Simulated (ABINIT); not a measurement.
The system is SiC (Moissanite 3C).

```xyz
2
Lattice="0.0000 2.1790 2.1790 2.1790 0.0000 2.1790 2.1790 2.1790 0.0000" Properties=species:S:1:pos:R:3 pbc="T T T"
Si    0.0000    0.0000    0.0000
C     3.2685    3.2685    3.2685
```

Base run:

```yaml
Program: ABINIT 10.8.3 (patched build)
Functional: HSE03(Libxc)
Potentials_or_basis: SPMS NC PBE v1.0
Cutoff: 816 eV
k_mesh: 8 × 8 × 8
Occupations: fermi-dirac, width 0.05 eV
Spin: no spin polarisation
```

Its results: band gap on the k mesh 2.41 eV, indirect (least direct gap 5.91 eV).

The run is repeated on the same cell with these changes: functional from HSE03(Libxc) to PBE0-1/3; occupations from fermi-dirac, width 0.05 eV to fixed. What comes out?

Band gap on the k mesh 3.59 eV, indirect (least direct gap 7.22 eV).

Caveats: Libxc's HSE differs a little from that of other programs (some runs).

A k mesh can miss the band edges.

Wall time of the runs with 2 atoms in the input: PBE0-1/3 single point, 8.1 min; HSE03 single point, 8.8 min. They ran on 4 MPI ranks of Arm Neoverse V1. Each time covers all that its run computed. The hosts were shared with other jobs.
